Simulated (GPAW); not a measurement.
# InP (F-43m) in GPAW: further runs

One crystal, InP, is run at these levels: RPBE, PBE, revPBE+D3, rSCAN; tasks: equation of state, band structure.

Everything below comes from runs of GPAW 26.7.0. Logs are shortened: lines on timing, memory, paths and dates and some standing lists are left out, and cuts for length are marked. The log counts tension as positive stress, the text compression.

**Measured values to compare with.**

From a printed reference work, data compilation, for a bulk crystal of InP: band gap 1.4236 eV (direct) at 1.6 K; bulk modulus 71 GPa.

The results are compared with them further down.

### 1 The structure

The structure is cubic, space group F-43m (No. 216). The conventional cell has a = 5.861 Å, b = 5.861 Å, c = 5.861 Å, α = 90.00°, β = 90.00°, γ = 90.00°. Around In (site symmetry -43m) lie 4 P at 2.54 Å. P (site symmetry -43m) has 4 In at 2.54 Å as nearest neighbours.

### 2 Equation of state, RPBE

The input, run.py:

```python
import spglib
from ase import Atoms
from ase.eos import EquationOfState
from ase.io import Trajectory, read
from ase.units import GPa
from gpaw import GPAW, PW

atoms = read('InP.cif')
cell, positions, numbers = spglib.find_primitive(
    (atoms.cell[:], atoms.get_scaled_positions(), atoms.numbers), symprec=1e-4)
atoms = Atoms(numbers, cell=cell, scaled_positions=positions, pbc=True)

traj = Trajectory('eos.traj', 'w')
volumes, energies = [], []
for x in [0.94, 0.96, 0.98, 1.0, 1.02, 1.04, 1.06]:
    a = atoms.copy()
    a.set_cell(atoms.cell * x**(1 / 3), scale_atoms=True)
    calc = GPAW(mode=PW(600),
                xc='RPBE',
                kpts={'size': (6, 6, 6), 'gamma': True},
                occupations={'name': 'fermi-dirac', 'width': 0.05},
                nbands=18,
                convergence={'density': 1e-05, 'energy': 1e-05},
                maxiter=150,
                txt=f'eos-{x:.2f}.txt')
    a.calc = calc
    energies.append(a.get_potential_energy(force_consistent=True))
    volumes.append(a.get_volume())
    p = -a.get_stress()[:3].mean() / GPa
    calc.write(f'eos-{x:.2f}.gpw')
    traj.write(a)
    print(f'{x:.2f} {volumes[-1]:10.4f} A^3 {energies[-1]:14.6f} eV {p:9.3f} GPa', flush=True)

v0, e0, B = EquationOfState(volumes, energies, eos='birchmurnaghan').fit()
print(f'V0 = {v0:.4f} A^3, E0 = {e0:.6f} eV, B0 = {B / GPa:.2f} GPa')
```

The input, InP.cif:

```cif
data_InP
_cell_length_a 5.86100000
_cell_length_b 5.86100000
_cell_length_c 5.86100000
_cell_angle_alpha 90.00000000
_cell_angle_beta 90.00000000
_cell_angle_gamma 90.00000000
_space_group_name_H-M_alt 'F-43m'
_space_group_name_Hall 'F -4 2 3'
_space_group_IT_number 216
loop_
_space_group_symop_operation_xyz
'x,y,z'
'y,-x,-z'
'-x,-y,z'
'-y,x,-z'
'x,-y,-z'
'y,x,z'
'-x,y,-z'
'-y,-x,z'
'z,x,y'
'-z,y,-x'
'z,-x,-y'
'-z,-y,x'
'-z,x,-y'
'z,y,x'
'-z,-x,y'
'z,-y,-x'
'y,z,x'
'-x,-z,y'
'-y,z,-x'
'x,-z,-y'
'-y,-z,x'
'x,z,y'
'y,-z,-x'
'-x,z,-y'
'x,y+1/2,z+1/2'
'y,-x+1/2,-z+1/2'
'-x,-y+1/2,z+1/2'
'-y,x+1/2,-z+1/2'
'x,-y+1/2,-z+1/2'
'y,x+1/2,z+1/2'
'-x,y+1/2,-z+1/2'
'-y,-x+1/2,z+1/2'
'z,x+1/2,y+1/2'
'-z,y+1/2,-x+1/2'
'z,-x+1/2,-y+1/2'
'-z,-y+1/2,x+1/2'
'-z,x+1/2,-y+1/2'
'z,y+1/2,x+1/2'
'-z,-x+1/2,y+1/2'
'z,-y+1/2,-x+1/2'
'y,z+1/2,x+1/2'
'-x,-z+1/2,y+1/2'
'-y,z+1/2,-x+1/2'
'x,-z+1/2,-y+1/2'
'-y,-z+1/2,x+1/2'
'x,z+1/2,y+1/2'
'y,-z+1/2,-x+1/2'
'-x,z+1/2,-y+1/2'
'x+1/2,y,z+1/2'
'y+1/2,-x,-z+1/2'
'-x+1/2,-y,z+1/2'
'-y+1/2,x,-z+1/2'
'x+1/2,-y,-z+1/2'
'y+1/2,x,z+1/2'
'-x+1/2,y,-z+1/2'
'-y+1/2,-x,z+1/2'
'z+1/2,x,y+1/2'
'-z+1/2,y,-x+1/2'
'z+1/2,-x,-y+1/2'
'-z+1/2,-y,x+1/2'
'-z+1/2,x,-y+1/2'
'z+1/2,y,x+1/2'
'-z+1/2,-x,y+1/2'
'z+1/2,-y,-x+1/2'
'y+1/2,z,x+1/2'
'-x+1/2,-z,y+1/2'
'-y+1/2,z,-x+1/2'
'x+1/2,-z,-y+1/2'
'-y+1/2,-z,x+1/2'
'x+1/2,z,y+1/2'
'y+1/2,-z,-x+1/2'
'-x+1/2,z,-y+1/2'
'x+1/2,y+1/2,z'
'y+1/2,-x+1/2,-z'
'-x+1/2,-y+1/2,z'
'-y+1/2,x+1/2,-z'
'x+1/2,-y+1/2,-z'
'y+1/2,x+1/2,z'
'-x+1/2,y+1/2,-z'
'-y+1/2,-x+1/2,z'
'z+1/2,x+1/2,y'
'-z+1/2,y+1/2,-x'
'z+1/2,-x+1/2,-y'
'-z+1/2,-y+1/2,x'
'-z+1/2,x+1/2,-y'
'z+1/2,y+1/2,x'
'-z+1/2,-x+1/2,y'
'z+1/2,-y+1/2,-x'
'y+1/2,z+1/2,x'
'-x+1/2,-z+1/2,y'
'-y+1/2,z+1/2,-x'
'x+1/2,-z+1/2,-y'
'-y+1/2,-z+1/2,x'
'x+1/2,z+1/2,y'
'y+1/2,-z+1/2,-x'
'-x+1/2,z+1/2,-y'
loop_
_atom_site_label
_atom_site_type_symbol
_atom_site_symmetry_multiplicity
_atom_site_Wyckoff_symbol
_atom_site_fract_x
_atom_site_fract_y
_atom_site_fract_z
_atom_site_occupancy
In1 In 4 a 0.0000000000 0.0000000000 0.0000000000 1
P1 P 4 c 0.2500000000 0.2500000000 0.2500000000 1
```

Potentials or basis: the program's PAW data sets (release 1.2.1) made for this functional, pw.

The run is started by

```
$ OMP_NUM_THREADS=1 python run.py
```

Log:

```text
__  _  _
 | _ |_)|_||  |
 |__||  | ||/\| - 26.7.0

Input parameters:
  mode=PW(ecut=600.0),
  convergence={'density': 1e-05, 'energy': 1e-05},
  kpts=MonkhorstPack(size=(6, 6, 6), gamma=True),
  maxiter=150,
  nbands=18,
  occupations=Occupations(name='fermi-dirac', width=0.05),
  xc=XC(name='RPBE')

Diagonalizing LCAO Hamiltonian
Converting LCAO to pw mode

           P

       In

Atoms  # Å, Bohr magnetons
|   | symbol |        x |        y |        z |    initial magnetic moments |
|---|--------|----------|----------|----------|-----------------------------|
| 0 |     In | 0.000000 | 0.000000 | 0.000000 | ( 0.0000,  0.0000,  0.0000) |
| 1 |      P | 1.435339 | 1.435339 | 1.435339 | ( 0.0000,  0.0000,  0.0000) |

Unit cell  # Å
| periodic |        x |        y |        z |  lengths |    angles |
|----------|----------|----------|----------|----------|-----------|
|      yes | 0.000000 | 2.870677 | 2.870677 | 4.059750 | 60.000000 |
|      yes | 2.870677 | 0.000000 | 2.870677 | 4.059750 | 60.000000 |
|      yes | 2.870677 | 2.870677 | 0.000000 | 4.059750 | 60.000000 |

Number of symmetries: 24
Symmetry operations  # r_c * U_cc + t_c -> r_c
|    | kind |            matrix            |
|----|------|------------------------------|
|  0 |  E   |  1, 0, 0,  0, 1, 0,  0, 0, 1 |
|  1 |  σ   |  1, 0, 0,  0, 0, 1,  0, 1, 0 |
|  2 |  σ   |  1, 0,-1,  0, 1,-1,  0, 0,-1 |
|  3 |  C3  |  1, 0,-1,  0, 0,-1,  0, 1,-1 |
|  4 |  C3  |  1,-1, 0,  0,-1, 1,  0,-1, 0 |
|  5 |  σ   |  1,-1, 0,  0,-1, 0,  0,-1, 1 |
|  6 |  σ   |  0, 1, 0,  1, 0, 0,  0, 0, 1 |
|  7 |  C3  |  0, 1, 0,  0, 0, 1,  1, 0, 0 |
|  8 |  C2  |  0, 1,-1,  1, 0,-1,  0, 0,-1 |
|  9 |  S4  |  0, 1,-1,  0, 0,-1,  1, 0,-1 |
| 10 |  C3  |  0, 0, 1,  1, 0, 0,  0, 1, 0 |
| 11 |  σ   |  0, 0, 1,  0, 1, 0,  1, 0, 0 |
| 12 |  S4  |  0, 0,-1,  1, 0,-1,  0, 1,-1 |
| 13 |  C3  |  0, 0,-1,  0, 1,-1,  1, 0,-1 |
| 14 |  S4  |  0,-1, 1,  1,-1, 0,  0,-1, 0 |
| 15 |  C2  |  0,-1, 1,  0,-1, 0,  1,-1, 0 |
| 16 |  C3  |  0,-1, 0,  1,-1, 0,  0,-1, 1 |
| 17 |  S4  |  0,-1, 0,  0,-1, 1,  1,-1, 0 |
| 18 |  S4  | -1, 1, 0, -1, 0, 1, -1, 0, 0 |
| 19 |  C3  | -1, 1, 0, -1, 0, 0, -1, 0, 1 |
| 20 |  C3  | -1, 0, 1, -1, 1, 0, -1, 0, 0 |
| 21 |  S4  | -1, 0, 1, -1, 0, 0, -1, 1, 0 |
| 22 |  σ   | -1, 0, 0, -1, 1, 0, -1, 0, 1 |
| 23 |  C2  | -1, 0, 0, -1, 0, 1, -1, 1, 0 |

BZ-sampling:
  Number of BZ points: 216
  Number of IBZ points: 16

  Monkhorst-Pack size: [6, 6, 6]
  Monkhorst-Pack shift: [0.08333333333333333, 0.08333333333333333, 0.08333333333333333]

K-points  # in reciprocal-cell coordinates
|     |                                coordinates |     weight |
|-----|--------------------------------------------|------------|
|   0 | (  0.00000000,   0.00000000,   0.00000000) | 0.00462963 |
|   1 | (  0.16666667,   0.16666667,   0.00000000) | 0.02777778 |
|   2 | (  0.16666667,   0.16666667,   0.16666667) | 0.03703704 |
|   3 | (  0.33333333,   0.16666667,   0.16666667) | 0.05555556 |
|   4 | (  0.33333333,   0.33333333,  -0.33333333) | 0.05555556 |
|   5 | (  0.33333333,   0.33333333,   0.00000000) | 0.02777778 |
|   6 | (  0.33333333,   0.33333333,   0.16666667) | 0.11111111 |
|   7 | (  0.33333333,   0.33333333,   0.33333333) | 0.03703704 |
|   8 | (  0.50000000,   0.33333333,  -0.33333333) | 0.11111111 |
|   9 | (  0.50000000,   0.33333333,  -0.16666667) | 0.05555556 |
| ... |                                            |            |
|  15 | (  0.50000000,   0.50000000,   0.50000000) | 0.01851852 |

Plane wave coefficients: 1596
Cutoff: 600.0 eV

Spin-components: 1 (collinear spins)
Bands:           18
Projectors:      11
Spin-degeneracy: 2
Datatype:        complex128

Parallelization:
  kpt:    1
  domain: 1
  band:   1

Density:
  Valence electrons: 18.0
  Components: 1
  Grid points: [24 24 24]
  Charge: 0.0  # |e|

Potential:
  Grid points: [24 24 24]

species:
  In:
    name:    Indium
    Z:       49.0
    valence: 13
    core:    36
    charge:  0.0  # [|e|]
    compensation charges:
      type: gauss
      rc: 0.36  # [Å]
      lmax: 2
    cutoffs:
      filter: 2.09  # [Å]
      core: 2.48  # [Å]
    projectors
    | kind |    occ | energy [eV] | rcut [Å] |
    |------|--------|-------------|----------|
    |   5s |  2.000 |      -8.122 |    1.185 |
    |   5p |  1.000 |      -2.465 |    1.244 |
    |   4d | 10.000 |     -18.638 |    1.148 |
    |    s |        |      19.089 |    1.185 |
    |    p |        |      24.746 |    1.244 |
    |    d |        |       8.573 |    1.148 |

    Using partial waves for In as LCAO basis

  P:
    name:    Phosphorus
    Z:       15.0
    valence: 5
    core:    10
    charge:  0.0  # [|e|]
    compensation charges:
      type: gauss
      rc: 0.30  # [Å]
      lmax: 2
    cutoffs:
      filter: 1.69  # [Å]
      core: 1.81  # [Å]
    projectors
    | kind |    occ | energy [eV] | rcut [Å] |
    |------|--------|-------------|----------|
    |   3s |  2.000 |     -13.955 |    0.953 |
    |   3p |  3.000 |      -5.495 |    0.953 |
    |    s |        |      13.257 |    0.953 |
    |    p |        |      21.717 |    0.953 |
    |    d |        |       0.000 |    0.953 |

    Using partial waves for P as LCAO basis

Reference energy: -169290.707259  # eV

eigensolver:
  PPCG
  Converge bands: occupied
  niter=2

density mixing:
  MSR1-Mixer
  Pratt-step length: 0.05
  Maximum mixing coefficient: 0.75
  Old densities: 10
  SVD Regularization: 0.005
  Good broyden scale: 1.0
  Trust region scale: 1.0
  Backstep threshold: 4.0
  History deletion threshold: 6.0
  Fourier metric: weight=20.0, sigma=0.015

occupation numbers:
  Fermi-Dirac:
    width: 0.0500  # eV

poisson solver:
  ecut: 4800.0  # eV

xc functional:
  name: RPBE with 2 nearest neighbor stencil

convergence criteria:
- Maximum integral of absolute [dens]ity change: 1e-05 electrons / valence electron
- Maximum [total energy] change in last 3 cyles: 1e-05 eV / valence electron
- Maximum integral of absolute [eigenst]ate change: 4e-08 eV^2 / valence electron
maximum number of iterations: 150

SCF iterations
|iter     | |      energy | eigst |  dens |
|---------|-|-------------|-------|-------|
|iter:   1| |   -8.142580 | -0.26 |       |
|iter:   2| |   -8.061848 | -2.21 | -1.10 |
|iter:   3| |   -7.764066 | -1.69 | -1.14 |
|iter:   4| |   -7.767288 | -3.06 | -1.74 |
|iter:   5| |   -7.768228 | -3.85 | -2.21 |
|iter:   6| |   -7.768336 | -5.21 | -2.96 |
|iter:   7| |   -7.768352c| -6.18 | -3.46 |
|iter:   8| |   -7.768352c| -7.62c| -4.36 |
|iter:   9| |   -7.768352c| -7.69c| -4.91 |
|iter:  10| |   -7.768352c| -8.64c| -5.68c|

Converged in 10 steps
Energy contributions relative to reference atoms: (reference = -169290.707259)

Energy contributions:
  Kinetic:          29.612335
  Coulomb:         -26.283437
  Zero:              0.139180
  External:          0.000000
  Xc:              -11.236430
  Entropy:          -0.000000
  Spinorbit:         0.000000
  ----------------------------
  Free energy:      -7.768352
  Extrapolated:     -7.768352

dipole moment: (-22.066774, -22.066774, -22.066774)  # |e|*Ang

Fermi level: 6.322
Eigenvalues  # (at kpt = [0.000, 0.000, 0.000])
| band index |      eig [eV] | occ [0-2] |
|------------|---------------|-----------|
|          0 |        -8.562 |     2.000 |
|          1 |        -8.562 |     2.000 |
|          2 |        -8.562 |     2.000 |
|          3 |        -8.377 |     2.000 |
|          4 |        -8.377 |     2.000 |
|          5 |        -6.231 |     2.000 |
|          6 |         5.705 |     2.000 |
|          7 |         5.705 |     2.000 |
|          8 |         5.705 |     2.000 |
|          9 |         6.883 |     0.000 |
|         10 |         9.805 |     0.000 |
|         11 |         9.805 |     0.000 |
|         12 |         9.805 |     0.000 |
|         13 |        14.830 |     0.000 |
|         14 |        15.200 |     0.000 |
|         15 |        15.200 |     0.000 |
|         16 |        17.174 |     0.000 |
|         17 |        17.174 |     0.000 |

Gap: 1.177 eV
Transition (v -> c):
  (s=0, k=0, n=8, [0.00, 0.00, 0.00]) -> (s=0, k=0, n=9, [0.00, 0.00, 0.00])
No difference between direct/indirect transitions

Stress tensor  # eV/Ang^3
|         x |         y |         z |
|-----------|-----------|-----------|
| -0.064899 |  0.000000 |  0.000000 |
|  0.000000 | -0.064899 | -0.000000 |
|  0.000000 | -0.000000 | -0.064899 |

# Writing to eos-0.94.gpw (mode='')
```

It took 62 s on 1 thread of Arm Neoverse V2, shared host; peak memory 0.21 GiB.

Results:

```yaml
Equilibrium_volume: "27.13 Å³/atom (rough: see the caveat)"
Bulk_modulus: 56 GPa (rough)
```

Energy against volume, from the lowest point:
```
volume (Å³/atom)  energy (meV/atom)
          23.657              98.19
          24.160              68.61
          24.663              45.06
          25.167              26.94
          25.670              13.72
          26.173               4.89
          26.677               0.00
```

Caveat: the minimum lies near or beyond the end of the volumes run.

[end of part 1 of 2]
